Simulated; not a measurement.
## Cs2O: all-electron results

```
Cs O
1.0
     2.12800    1.22860    6.33000
    -2.12800    1.22860    6.33000
     0.00000   -2.45720    6.33000
Cs O
2 1
Direct
  0.25600 0.25600 0.25600
  0.74400 0.74400 0.74400
  0.00000 0.00000 0.00000
```

Atom numbers follow the list: Cs1, Cs2, O3.

Conventional cell: a = 4.256 Å, b = 4.256 Å, c = 18.990 Å, α = 90.00°, β = 90.00°, γ = 120.00°. Cs (atom 1) has 3 O at 2.86 Å as nearest neighbours. O (atom 3) is surrounded by 6 Cs at 2.86 Å.

The cell is COD entry 9009127, as deposited and not checked against the literature; nothing was relaxed.

No spin–orbit coupling, which matters for the heavy atoms here.

Methods: DFT, LDA, all-electron LAPW, scalar-relativistic; DFT, LDA, PAW with the program's default frozen-core files, scalar-relativistic.

For LAPW: a Γ-centred 8×8×8 k mesh, Fermi–Dirac smearing of 0.03 eV, basis error target 1 meV/atom, no spin polarisation. PAW takes a cutoff of 420 eV at this cell (files made with PBE, cores remade for this functional). The runs share mesh, smearing and spin set-up. Values come from LAPW unless marked.

```yaml
Smallest_direct_gap_on_the_path: 1.58 eV
Stress_xx_yy_zz_compression_positive: -2.44, -2.44, -1.57 GPa
Band_gap: 0.95 eV, indirect from L (0.5, 0, 0) to Γ
Löwdin_charges_with_0.39_e_of_the_cell_spilling_out_of_the_atomic_basis_so_their_sizes_and_signs_hang_on_that_basis: Cs1 0.83, O3 -1.26 e
Largest_force: 0.0098 Ry/bohr on Cs1
Volume_per_atom: 33.10 Å³
```

Question: Bader charges (from the PAW run): what does the calculation give?

Answer: Cs1 +0.68, O3 -1.35 e.

Question: Give the computed value. Pressure at this cell.

Answer: -2.15 GPa.

Of two timed runs behind this (inputs of 3 atoms), the shorter took 34 s of wall time and the longer 67 s, on one thread of Arm Neoverse V1. Launch command: `dft run input.yaml --threads 1 --pin off --max-ram 4096MiB --backend cpu --events-out ev --progress --plain --runs-dir out`. The hosts were shared with other jobs. The program was a development build.
